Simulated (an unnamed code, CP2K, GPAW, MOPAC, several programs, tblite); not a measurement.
# BaCuTeF (P4/nmm) from semi-empirical methods to plane-wave DFT

An 8-atom cell of BaCuTeF (P4/nmm) from a materials database, relaxed with r2SCAN in the unnamed code, was computed with several methods. It is tetragonal, P4/nmm (No. 129); a = 4.419 Å, c = 9.429 Å in the conventional setting, 23.01 Å³ an atom. Ba is surrounded by 4 F at 2.66 Å and 4 Te at 3.57 Å; Cu is surrounded by 4 Te at 2.67 Å; Te is surrounded by 4 Cu at 2.67 Å and 4 Ba at 3.57 Å; F is surrounded by 4 Ba at 2.66 Å. Spin-unpolarised throughout; all numbers are computed.

```xyz
8
Lattice="4.4189 0.0000 0.0000 0.0000 4.4189 0.0000 0.0000 0.0000 9.4288" Properties=species:S:1:pos:R:3 pbc="T T T"
Ba    0.0000    2.2094    6.1920
Ba    2.2094    0.0000    3.2368
Cu    0.0000    0.0000    0.0000
Cu    2.2094    2.2094    0.0000
Te    2.2094    0.0000    7.9224
Te    0.0000    2.2094    1.5063
F     2.2094    2.2094    4.7144
F     0.0000    0.0000    4.7144
```

Gaps and times are for a single point on this cell; volume and bulk modulus come from each method's own relaxation or energy curve at fixed shape, which is too stiff where a cell has free coordinates or axes. Times are rough, from shared hosts (Arm Neoverse V1), and each method has its own mesh and cell size. A dagger marks a closed or tiny gap in a crystal that DFT finds insulating: a failure of the method or a wrong SCF state. A double dagger marks a value from a curve with shape and coordinates held. PM7 (MOPAC) and PM6 (MOPAC): levels, charges or heat of formation failed a check of plausibility, so no values are given. PM6 (MOPAC), PM7 (MOPAC), GFN2-xTB (tblite) treat a cluster of cells at its zone centre, which samples few k points: where these miss a band edge, the gap comes out too large for that reason alone. Gaps from k meshes are read at a limited set of points (mesh, symmetry points, PBE's band edges), so each method's own least gap may be somewhat smaller. xTB and the PM methods were fitted mostly to molecules, and can miss a solid's gap by electronvolts. Minimal bases can be far off for gaps. GLLB-SC's gap includes the derivative discontinuity. d marks a direct gap, i an indirect one (no mark: not told apart), a dash a value that wasn't computed or didn't pass its checks.

```json
{"method": "PM7 (MOPAC)", "kind": "semi-empirical", "gap (eV)": "–", "own volume (Å³/atom)": "–", "bulk modulus (GPa)": "–", "atoms computed": "32", "processor time": "–"}
{"method": "PM6 (MOPAC)", "kind": "semi-empirical", "gap (eV)": "–", "own volume (Å³/atom)": "–", "bulk modulus (GPa)": "–", "atoms computed": "32", "processor time": "–"}
{"method": "GFN2-xTB (tblite)", "kind": "tight binding", "gap (eV)": "0.05†", "own volume (Å³/atom)": "–", "bulk modulus (GPa)": "–", "atoms computed": "32", "processor time": "–"}
{"method": "light PBE (260 eV and a coarse mesh)", "kind": "light plane-wave", "gap (eV)": "1.06 d", "own volume (Å³/atom)": "–", "bulk modulus (GPa)": "–", "atoms computed": "8", "processor time": "4.5 s"}
{"method": "PBE/SZV (CP2K)", "kind": "small basis", "gap (eV)": "0.59 d", "own volume (Å³/atom)": "–", "bulk modulus (GPa)": "–", "atoms computed": "8", "processor time": "–"}
{"method": "PBE", "kind": "semilocal", "gap (eV)": "0.95 d", "own volume (Å³/atom)": "23.44", "bulk modulus (GPa)": "53‡", "atoms computed": "8", "processor time": "31 s"}
{"method": "PBE/DZVP (CP2K)", "kind": "small basis", "gap (eV)": "1.17 d", "own volume (Å³/atom)": "24.20‡", "bulk modulus (GPa)": "53‡", "atoms computed": "8", "processor time": "–"}
{"method": "r2SCAN", "kind": "semilocal", "gap (eV)": "1.23 d", "own volume (Å³/atom)": "23.01", "bulk modulus (GPa)": "59‡", "atoms computed": "8", "processor time": "66 s"}
{"method": "GLLB-SC (GPAW)", "kind": "model potential", "gap (eV)": "1.81", "own volume (Å³/atom)": "–", "bulk modulus (GPa)": "–", "atoms computed": "8", "processor time": "–"}
```

Against r2SCAN (1.23 eV) and with closed or daggered gaps left aside, the nearest gap at the points sampled is that of PBE/DZVP (CP2K) (-0.06 eV) and the farthest that of PBE/SZV (CP2K) (-0.64 eV). r2SCAN is only a yardstick of convenience: semilocal gaps usually lie below measured ones, which GLLB-SC and hybrids aim to mend.

Volumes against r2SCAN's: PBE +1.9 %.

Runs without a result: GFN1-xTB (tblite) (single point).

Spin-orbit coupling is left out, which matters wherever the heavy atoms make up the band edges.
